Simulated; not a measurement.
RbO from a semilocal functional to hybrids

```cif
data_structure
_symmetry_space_group_name_H-M 'Immm'
_symmetry_Int_Tables_number 71
_cell_length_a 4.1883
_cell_length_b 6.0016
_cell_length_c 7.0745
_cell_angle_alpha 90.000
_cell_angle_beta 90.000
_cell_angle_gamma 90.000
_cell_volume 177.83
loop_
_atom_site_label
_atom_site_type_symbol
_atom_site_symmetry_multiplicity
_atom_site_Wyckoff_symbol
_atom_site_fract_x
_atom_site_fract_y
_atom_site_fract_z
_atom_site_occupancy
Rb1 Rb 4 i 0.00000 0.00000 0.25593 1
O1 O 4 g 0.50000 0.12636 0.50000 1
```

All runs: unnamed code, plane waves and PAW, scalar-relativistic (no spin–orbit coupling), 4×4×4 k-mesh, Gaussian smearing of 0.05 eV, no spin polarisation. Semilocal reference PBE: gap 2.03 eV, pressure 1.2 GPa. The hybrids carry no U.

(1) What gap and pressure does r2SCAN0 give at this geometry?

(2) And the other functionals?

## Answers

(1) Gap 4.48 eV, pressure -1.4 GPa.

(2) 
```json
{"functional": "HSE06-type hybrid with a screening parameter of 0.6 Å⁻¹", "gap": "2.73 eV", "pressure (GPa)": "0.0", "cutoff (eV)": "420", "core-seconds": "46"}
{"functional": "HSE06 + D3(BJ)", "gap": "3.51 eV", "pressure (GPa)": "-2.1", "cutoff (eV)": "420", "core-seconds": "51"}
{"functional": "HSE06", "gap": "3.51 eV", "pressure (GPa)": "-0.3", "cutoff (eV)": "420", "core-seconds": "51"}
{"functional": "HSE06-type hybrid with an exact-exchange fraction of 0.45 and a screening parameter of 0.5 Å⁻¹", "gap": "3.57 eV", "pressure (GPa)": "-1.2", "cutoff (eV)": "420", "core-seconds": "53"}
{"functional": "r2SCAN0", "gap": "4.48 eV", "pressure (GPa)": "-1.4", "cutoff (eV)": "500", "core-seconds": "79"}
{"functional": "revPBE0", "gap": "4.48 eV", "pressure (GPa)": "1.0", "cutoff (eV)": "420", "core-seconds": "52"}
{"functional": "PBE0-type hybrid with an exact-exchange fraction of 0.35", "gap": "5.20 eV", "pressure (GPa)": "-1.0", "cutoff (eV)": "420", "core-seconds": "55"}
{"functional": "PBE0-type hybrid with an exact-exchange fraction taken as 1/ε∞", "gap": "5.38 eV", "pressure (GPa)": "-1.1", "cutoff (eV)": "420", "core-seconds": "120"}
```

In the PBE0 form the gap grows almost linearly with the exact-exchange fraction, by 0.91 eV for each tenth. The dielectric-dependent PBE0 form takes the fraction 0.370 = 1/ε∞, that is ε∞ = 2.7. On shared hosts the hybrid runs at the reference's cutoff took roughly 19 to 50 times the core time of the semilocal one on the same mesh, with some more bands.

Caveats: core times come from shared hosts and scatter; gaps are read on a coarse mesh; in at least one run the atoms feel forces of over 1 eV/Å; stress loosely converged.

Hardware used for the timed runs behind this: 4 threads of Arm Neoverse V2. The machines were shared with other jobs. The program was a development build.
